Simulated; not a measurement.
The system is TlNi2S2.

```
Tl Ni S
1.0
    -1.89600    1.89600    6.38500
     1.89600   -1.89600    6.38500
     1.89600    1.89600   -6.38500
Tl Ni S
1 2 2
Direct
  0.00000 0.00000 0.00000
  0.25000 0.75000 0.50000
  0.75000 0.25000 0.50000
  0.64000 0.64000 0.00000
  0.36000 0.36000 0.00000
```

```yaml
Program: an electronic-structure code
Task: relaxation of cell and atoms
Functional: revPBE
Dispersion: D3(BJ)
Potentials_or_basis: built-in PAW
Cutoff: "420 eV (not typed: the program's choice for these potentials)"
k_mesh: 10 × 10 × 10
Occupations: fermi-dirac, width 0.05 eV
Spin: collinear spin, ferromagnetic start
Starting_moments: "[0.0, 1.0, 1.0, 0.0, 0.0] μB"
```

At the start: volume 18.36 Å³/atom.

Problem. Where does the relaxation end?

Solution. It ends after 8 steps and the volume is 17.40 Å³/atom (-5.2 %); space group I4/mmm (No. 139, to 0.05 Å); moment 0.00 μB per cell.

The path:
```tsv
step	energy change (eV)	largest force (eV/Å)	volume (Å³)
1	0.0000	1.4485	91.81
2	-0.2295	1.0301	90.02
3	-0.3042	0.8590	85.17
4	-0.3811	0.1771	87.25
5	-0.3871	0.0525	87.07
6	-0.3905	0.0012	87.04
7	-0.3906	0.0002	87.01
8	-0.3891	0.0003	87.01
```

Final structure:
```yaml
crystal:
  lattice:
    - [-1.87500, 1.87500, 6.18754]
    - [1.87500, -1.87500, 6.18754]
    - [1.87500, 1.87500, -6.18754]
  atoms:
    - { symbol: Tl, position: [0.00000, 0.00000, 0.00000] }
    - { symbol: Ni, position: [0.25000, 0.75000, 0.50000] }
    - { symbol: Ni, position: [0.75000, 0.25000, 0.50000] }
    - { symbol: S, position: [0.65170, 0.65170, 0.00000] }
    - { symbol: S, position: [0.34830, 0.34830, 0.00000] }
```

Caveat: the plane-wave basis is chosen anew once the cell has moved, so the energies of steps on either side of that aren't comparable; the PAW data sets come from PBE, with cores solved anew for the run's functional, which leaves a small shift of forces and pressure; the starting moments weren't kept.

Time and hardware: the revPBE+D3(BJ) cell relaxation behind this (5 atoms in its input) took 54 s of wall time on 2 threads of AMD EPYC 9R45 (Zen 5), with a peak memory of 0.83 GiB. Command: `dft run input.yaml --threads 2 --pin off --max-ram 5632MiB --backend cpu --events-out ev --progress --plain --runs-dir out`. The host was shared, and the program was a development build.
